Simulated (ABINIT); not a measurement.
Runs of ABINIT 10.8.3 (patched build) on Sb. It takes space group R-3m (No. 166, trigonal). Conventional cell: a = 4.308 Å, b = 4.308 Å, c = 11.274 Å, α = 90.00°, β = 90.00°, γ = 120.00°. Sb (site symmetry 3m) has 3 Sb at 2.91 Å as nearest neighbours. 

```tsv
task	level	potentials or basis	spin	cell	cutoff (eV)	fine-grid cutoff	cutoff smearing ecutsm (Ha)	cell freedom (optcell)	optimiser (ionmov)	force stop (Ha/bohr)	gap on the mesh (eV)	pressure (GPa)	largest force (eV/Å)
single point	PBE	JTH PAW PBE v2.0	SOC, no magnetisation	as given	354	707.496 eV	-	-	-	-	none	-	0.09
single point	LDA	PseudoDojo NC SR LDA v0.4.1 standard	off	as given	1088	-	-	-	-	-	none	-1.2	(a)
single point	PBEsol	PseudoDojo NC SR PBEsol v0.4.1 standard	off	as given	980	-	-	-	-	-	none	(b)	0.04
positron lifetime	PBEsol	JTH PAW PBE v2.0	off	cell relaxed at zero pressure by an earlier run	435	870.764 eV	0.5	-	-	-	none	0.0	-
relaxation of cell and atoms	PBEsol	JTH PAW PBE v2.0	off	relaxed	435	870.764 eV	0.5	2	2	2e-05	none	0.0	-
```

Alike in all rows: k mesh 6 × 6 × 6; smearing fermi-dirac 0.05 eV.

Q: Fill in the values left out.

A: (a) 0.06; (b) -1.3.

Caveats: the PAW data sets were made with another functional, which shifts forces and pressure a little (some runs); the PAW basis is incomplete for the positron (some runs).

A k mesh can miss the band edges, and rows without SOC leave out spin-orbit coupling on Sb.

A gap of «none» marks a metal or a gap under the smearing width.

Timing: 5 timed runs behind this (inputs of 2 atoms) needed 25 s to 6.5 min of wall time each (median 1.8 min), on 1 to 4 threads or MPI ranks of Arm Neoverse V1. Of these: PBEsol single point, 25 s on 4 MPI ranks; LDA single point, 1.8 min on one thread; PBE single point with spin-orbit coupling, 2.1 min on one thread; PBEsol cell relaxation, 6.5 min on one thread. The times give a sense of scale, and aren't a controlled comparison. The hosts were shared with other jobs.
